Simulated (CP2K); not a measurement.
# InAs (F-43m) in CP2K: equation of state, part 2 of 2

CP2K 2026.2.

## 5. Single point, PBE, 26.39 Å³/atom (volume scaled by 0.96)

Input file inas_eos.inp:

```
&GLOBAL
  PROJECT inas_eos
  RUN_TYPE ENERGY_FORCE
  PRINT_LEVEL LOW
&END GLOBAL
&FORCE_EVAL
  METHOD QS
  STRESS_TENSOR ANALYTICAL
  &DFT
    BASIS_SET_FILE_NAME BASIS_MOLOPT_UZH
    POTENTIAL_FILE_NAME POTENTIAL_UZH
    WFN_RESTART_FILE_NAME previous-RESTART.kp
    &MGRID
      CUTOFF 450
      REL_CUTOFF 60
      NGRIDS 4
    &END MGRID
    &QS
      METHOD GPW
      EPS_DEFAULT 1.0E-10
    &END QS
    &KPOINTS
      SCHEME MONKHORST-PACK 8 8 8
      GAMMA_CENTERED T
      SYMMETRY T
      SYMMETRY_BACKEND SPGLIB
    &END KPOINTS
    &SCF
      SCF_GUESS RESTART
      EPS_SCF 1.0E-6
      MAX_SCF 100
      ADDED_MOS 10
      CHOLESKY OFF
      EPS_EIGVAL 1.0E-7
      &DIAGONALIZATION ON
        ALGORITHM STANDARD
      &END DIAGONALIZATION
      &MIXING ON
        METHOD BROYDEN_MIXING
        ALPHA 0.4
        BETA 1.5
        NBUFFER 8
      &END MIXING
      &SMEAR ON
        METHOD FERMI_DIRAC
        ELECTRONIC_TEMPERATURE [K] 580.226
      &END SMEAR
    &END SCF
    &XC
      &XC_FUNCTIONAL
        &GGA_X_PBE
        &END GGA_X_PBE
        &GGA_C_PBE
        &END GGA_C_PBE
      &END XC_FUNCTIONAL
    &END XC
    &PRINT
      &KPOINTS ON
      &END KPOINTS
      &MULLIKEN ON
      &END MULLIKEN
      &MO ON
        ENERGIES T
        OCCUPATION_NUMBERS T
        &EACH
          QS_SCF 0
        &END EACH
        ADD_LAST NUMERIC
      &END MO
    &END PRINT
  &END DFT
  &SUBSYS
    &CELL
      ABC 4.2104124799 4.2104124799 4.2104124798
      ALPHA_BETA_GAMMA 60.0000000006 60.0000000003 60.0000000006
      PERIODIC XYZ
    &END CELL
    &COORD
      In  0.0000000000 0.0000000000 0.0000000000
      As  6.3156187198 3.6463241680 2.5783405456
    &END COORD
    &KIND In
      BASIS_SET TZVP-MOLOPT-PBE-GTH-q13
      POTENTIAL GTH-PBE-q13
    &END KIND
    &KIND As
      BASIS_SET TZVP-MOLOPT-PBE-GTH-q5
      POTENTIAL GTH-PBE-q5
    &END KIND
    &PRINT
      &ATOMIC_COORDINATES ON
      &END ATOMIC_COORDINATES
      &CELL ON
      &END CELL
      &SYMMETRY ON
      &END SYMMETRY
    &END PRINT
  &END SUBSYS
  &PRINT
    &FORCES ON
    &END FORCES
    &STRESS_TENSOR ON
    &END STRESS_TENSOR
  &END PRINT
&END FORCE_EVAL
```

Potentials or basis: POTENTIAL_UZH In GTH-PBE-q13, As GTH-PBE-q5; TZVP-MOLOPT-PBE-GTH basis.

Command:

```bash
$ OMP_NUM_THREADS=1 cp2k.psmp -i inas_eos.inp -o inas_eos.out
```

inas_eos.out:

```text

 CP2K| version string:                                       CP2K version 2026.2
 CP2K| Input file name                                              inas_eos.inp

 GLOBAL| Force Environment number                                              1
 GLOBAL| Basis set file name                                    BASIS_MOLOPT_UZH
 GLOBAL| Potential file name                                       POTENTIAL_UZH
 GLOBAL| MM Potential file name                                     MM_POTENTIAL
 GLOBAL| Coordinate file name                                      __STD_INPUT__
 GLOBAL| Method name                                                        CP2K
 GLOBAL| Project name                                                   inas_eos
 GLOBAL| Run type                                                   ENERGY_FORCE
 GLOBAL| FFT library                                                       FFTW3
[... 8 lines left out ...]
 GLOBAL| CPU model name                                                  UNKNOWN

 CELL| Volume [angstrom^3]:                                            52.778730
 CELL| Vector a [angstrom]:       4.210     0.000     0.000   |a| =     4.210412
 CELL| Vector b [angstrom]:       2.105     3.646     0.000   |b| =     4.210412
 CELL| Vector c [angstrom]:       2.105     1.215     3.438   |c| =     4.210412
 CELL| Angle (b,c), alpha [degree]:                                    60.000000
 CELL| Angle (a,c), beta  [degree]:                                    60.000000
 CELL| Angle (a,b), gamma [degree]:                                    60.000000
 CELL| Numerically orthorhombic:                                              NO
 CELL| Periodicity                                                           XYZ

[... 161 lines left out ...]
 MO|      4              -0.349857              -9.520087               2.000000
 MO|      5              -0.349857              -9.520087               2.000000
 MO|      6              -0.219969              -5.985654               2.000000
[... 343 lines left out ...]
 MO|     18               0.745842              20.295392               0.000000
 MO|     19               0.773753              21.054890               0.000000
 MO| Sum:                                                              18.000000
 MO| E(Fermi):            0.183916 a.u.          5.004608 eV

 [... the levels of further k-points ...]

 !-----------------------------------------------------------------------------!
                     Mulliken Population Analysis

 #  Atom  Element  Kind  Atomic population                           Net charge
       1     In       1         12.877144                              0.122856
       2     As       2          5.122856                             -0.122856
 # Total charge                             18.000000                  0.000000

 !-----------------------------------------------------------------------------!

 ENERGY| Total FORCE_EVAL ( QS ) energy [hartree]            -62.644227305973608

 FORCES| Atomic forces [hartree/bohr]
 FORCES|   Atom     x               y               z               |f|
 FORCES|      1  9.29513517E-10  1.57134369E-08 -3.46795288E-09   1.61183991E-08
 FORCES|      2 -8.11241375E-10 -1.56446386E-08  3.51642985E-09   1.60554697E-08
 FORCES| Sum     1.18272141E-10  6.87982529E-11  4.84769707E-11
 FORCES| Total atomic force                                       1.45160310E-10

 STRESS| Analytical stress tensor [bar]
 STRESS|                        x                   y                   z
 STRESS|      x        7.98009182721E+04  -1.35826699484E-01  -9.55977580857E-02
 STRESS|      y       -1.35826699484E-01   7.98010743459E+04  -8.98258571197E-02
 STRESS|      z       -9.55977580857E-02  -8.98258571197E-02   7.98010544943E+04
 STRESS| 1/3 Trace                                             7.98010157041E+04
 STRESS| Determinant                                           5.08188996376E+14

 STRESS| Eigenvectors and eigenvalues of the analytical stress tensor [bar]
 STRESS|                        1                   2                   3
 STRESS| Eigenvalues   7.98007797527E+04   7.98011002136E+04   7.98011671459E+04
 STRESS|      x           0.766133547917     -0.566602992157     -0.303315736543
 STRESS|      y           0.482644401723      0.195606876344      0.853693347410
 STRESS|      z           0.424374561256      0.800436755282     -0.423328752334
```

Results:

| Quantity | Value |
| --- | --- |
| Free energy | -1704.6361 eV |
| Pressure | 8.0 GPa |
| Band gap on the k mesh | none (metal or under the smearing width) |
| Mulliken charges | In +0.12; As -0.12 e |

Caveat: Mulliken charges move with the basis; the basis of atomic orbitals isn't converged, which shifts pressures, moduli and gaps.

## 6. Single point, PBE, 28.59 Å³/atom (volume scaled by 1.04)

inas_eos.inp: that of step 5 with these lines changed.

```diff
@@ -73,4 +73,4 @@
     &CELL
-      ABC 4.2104124799 4.2104124799 4.2104124798
-      ALPHA_BETA_GAMMA 60.0000000006 60.0000000003 60.0000000006
+      ABC 4.3242621370 4.3242621370 4.3242621370
+      ALPHA_BETA_GAMMA 60.0000000003 60.0000000000 60.0000000002
       PERIODIC XYZ
@@ -79,3 +79,3 @@
       In  0.0000000000 0.0000000000 0.0000000000
-      As  6.3156187198 3.6463241680 2.5783405456
+      As  6.4863932055 3.7449208633 2.6480589374
     &END COORD
```

Potentials or basis: POTENTIAL_UZH In GTH-PBE-q13, As GTH-PBE-q5; TZVP-MOLOPT-PBE-GTH basis.

Command:

```bash
$ OMP_NUM_THREADS=1 cp2k.psmp -i inas_eos.inp -o inas_eos.out
```

The run converged. Its results:

```yaml
Free_energy: -1704.7718 eV
Pressure: 2.3 GPa
Band_gap_on_the_k_mesh: none (metal or under the smearing width)
Mulliken_charges: In +0.19; As -0.19 e
```

Caveat: Mulliken charges move with the basis; the basis of atomic orbitals isn't converged, which shifts pressures, moduli and gaps.

## 7. Single point, PBE, 25.84 Å³/atom (volume scaled by 0.94)

inas_eos.inp: that of step 6 with these lines changed.

```diff
@@ -73,4 +73,4 @@
     &CELL
-      ABC 4.3242621370 4.3242621370 4.3242621370
-      ALPHA_BETA_GAMMA 60.0000000003 60.0000000000 60.0000000002
+      ABC 4.1809680726 4.1809680727 4.1809680726
+      ALPHA_BETA_GAMMA 60.0000000006 60.0000000004 60.0000000008
       PERIODIC XYZ
@@ -79,3 +79,3 @@
       In  0.0000000000 0.0000000000 0.0000000000
-      As  6.4863932055 3.7449208633 2.6480589374
+      As  6.2714521089 3.6208245634 2.5603096022
     &END COORD
```

Command:

```bash
$ OMP_NUM_THREADS=1 cp2k.psmp -i inas_eos.inp -o inas_eos.out
```

It converged, with:

* Free energy: -1704.5752 eV
* Pressure: 9.8 GPa
* Band gap on the k mesh: 0.12 eV, direct
* Mulliken charges: In +0.10; As -0.10 e

Caveat: Mulliken charges move with the basis; spin-orbit coupling is left out, which moves the levels of the heavy elements; the basis of atomic orbitals isn't converged, which shifts pressures, moduli and gaps.

## 8. Single point, PBE, 29.14 Å³/atom (volume scaled by 1.06)

inas_eos.inp: that of step 7 with these lines changed.

```diff
@@ -73,4 +73,4 @@
     &CELL
-      ABC 4.1809680726 4.1809680727 4.1809680726
-      ALPHA_BETA_GAMMA 60.0000000006 60.0000000004 60.0000000008
+      ABC 4.3518059505 4.3518059506 4.3518059506
+      ALPHA_BETA_GAMMA 60.0000000001 59.9999999998 60.0000000003
       PERIODIC XYZ
@@ -79,3 +79,3 @@
       In  0.0000000000 0.0000000000 0.0000000000
-      As  6.2714521089 3.6208245634 2.5603096022
+      As  6.5277089258 3.7687745056 2.6649260096
     &END COORD
```

Command:

```bash
$ OMP_NUM_THREADS=1 cp2k.psmp -i inas_eos.inp -o inas_eos.out
```

Results (log left out):

```
Free energy            : -1704.7837 eV
Pressure               : 1.2 GPa
Band gap on the k mesh : none (metal or under the smearing width)
Mulliken charges       : In +0.20; As -0.20 e
```

Caveat: Mulliken charges move with the basis; the basis of atomic orbitals isn't converged, which shifts pressures, moduli and gaps.

## 9. Equation of state, PBE

Potentials or basis: POTENTIAL_UZH In GTH-PBE-q13, As GTH-PBE-q5; TZVP-MOLOPT-PBE-GTH basis.

This step only gathers the single runs of the series.

What came out:

```
Equilibrium volume : 29.82 Å³/atom (rough: see the caveat)
Bulk modulus       : 50 GPa (rough)
```

Energy against volume, from the lowest point:
```
volume (Å³/atom)  energy (meV/atom)
          25.840             104.27
          26.389              73.81
          26.939              49.28
          27.489              30.15
          28.039              15.88
          28.588               5.98
          29.138               0.00
```

Caveat: the minimum lies near or beyond the end of the volumes run; the basis of atomic orbitals isn't converged, which shifts pressures, moduli and gaps.
